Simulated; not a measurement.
**Questions on the electronic state of Sr2MnO4**

The cell (7 atoms) is Sr2MnO4 as a measured crystal structure (space group I4/mmm). Source: COD entry 1008125; it may be a high-temperature, high-pressure or metastable form.

```xyz
7
Lattice="-1.8935 1.8935 6.2480 1.8935 -1.8935 6.2480 1.8935 1.8935 -6.2480" Properties=species:S:1:pos:R:3 pbc="T T T"
Sr    0.0000    0.0000    4.4486
Sr    0.0000    0.0000    8.0474
Mn    0.0000    0.0000    0.0000
O     0.0000    1.8935    0.0000
O     1.8935    0.0000    0.0000
O     0.0000    0.0000    1.9619
O     0.0000    0.0000   10.5341
```

Site labels below count the atoms in this order, from 1.

All numbers below come from a development build ahead of 0.2.0, DFT, PBE+U, PAW, plane waves, scalar-relativistic.

```yaml
hubbard_term_dudarev_form: U − J = 6.5 eV on Mn d, on Löwdin-orthonormalised all-electron atomic orbitals
plane_wave_cutoff: 420 eV
k_point_mesh: 5×5×7 (Γ-centred)
occupations: Fermi–Dirac smearing, 0.1 eV
valence_electrons: 59
```

Moments by site are taken inside atomic spheres; the rest lies between them.

A static U favours moments and orbital order; the result depends on U and need not be the measured state. With one magnetic atom in the cell its copies can only be parallel; orders in a larger cell may lie lower.

The mesh has less symmetry than the lattice, which lowers the symmetry of the run.

Only collinear orders within this cell were tried; the true ground state may need a larger cell.

The default search lets the program follow hints of a lower state (another filling of open shells, a soft direction), where it sees any. With a search on, the program may also reshape the start on open shells. Ends within 0.2 meV/atom and 0.1 μB count as one state.

Q: Predict the lowest-energy solution among 12 converged runs.

A: Spin-polarised with opposed moments on main-group atoms, site moments Mn3 3.02 μB, total 3.05 μB per cell, no gap on the k-mesh.

Q: How much higher is the free energy without spin polarisation?

A: 488 meV/atom (3.41 eV per cell); the unpolarised solution has no gap on the mesh and a pressure of 4.6 GPa against 8.2 GPa.

Machine: 2 threads of Arm Neoverse V2, on a shared host.

Q: Estimate the wall time and peak memory of the run “the moments in brackets, symmetry off, default search [Mn3 4.50 μB]” on this machine.

A: 65 s, 0.77 GiB (21 iterations, 88 k-points after symmetry).
